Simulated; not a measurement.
Crystal: LaTe2.

```
La Te
1.0
     4.55600    0.00000    0.00000
     0.00000    4.55600    0.00000
     0.00000    0.00000    9.17600
La Te
2 4
Direct
  0.00000 0.50000 0.72500
  0.50000 0.00000 0.27500
  0.00000 0.50000 0.36200
  0.50000 0.00000 0.63800
  0.50000 0.50000 0.00000
  0.00000 0.00000 0.00000
```

```yaml
Program: an electronic-structure code
Task: relaxation of cell and atoms
Functional: PBEsol
Dispersion: D3(BJ)
Potentials_or_basis: built-in PAW
Cutoff: "420 eV (not typed: the program's choice for these potentials)"
k_mesh: 6 × 6 × 3
Occupations: fermi-dirac, width 0.05 eV
Spin: no spin polarisation
```

At the start: volume 31.74 Å³/atom.

Problem. Where does the relaxation end?

Solution. It ends after 6 steps and the volume is 29.31 Å³/atom (-7.7 %); space group P4/nmm (No. 129, to 0.05 Å).

Step by step:
```tsv
step	energy change (eV)	largest force (eV/Å)	volume (Å³)
1	0.0000	0.1094	190.47
2	-0.1216	0.1876	167.51
3	-0.2197	0.0044	177.12
4	-0.2216	0.0059	176.00
5	-0.2217	0.0019	175.87
6	-0.2199	0.0019	175.87
```

Final structure:
```
CELL_PARAMETERS angstrom
4.43335 0.00000 0.00000
0.00000 4.43335 0.00000
0.00000 0.00000 8.94806
ATOMIC_POSITIONS crystal
La 0.00000 0.50000 0.72592
La 0.50000 0.00000 0.27408
Te 0.00000 0.50000 0.36415
Te 0.50000 0.00000 0.63585
Te 0.50000 0.50000 0.00000
Te 0.00000 0.00000 0.00000
```

Caveat: the plane-wave basis is chosen anew once the cell has moved, so the energies of steps on either side of that aren't comparable; the PAW data sets come from PBE, with cores solved anew for the run's functional, which leaves a small shift of forces and pressure.

Cost: the PBEsol+D3(BJ) cell relaxation behind this (6 atoms in its input) took 21 s (wall time) on 2 threads of Intel Xeon Platinum 8488C (Sapphire Rapids), with a peak memory of 0.65 GiB. Launch command: `dft run input.yaml --threads 2 --pin off --max-ram 5632MiB --backend cpu --events-out ev --progress --plain --runs-dir out`. The host was shared, and the program was a development build.
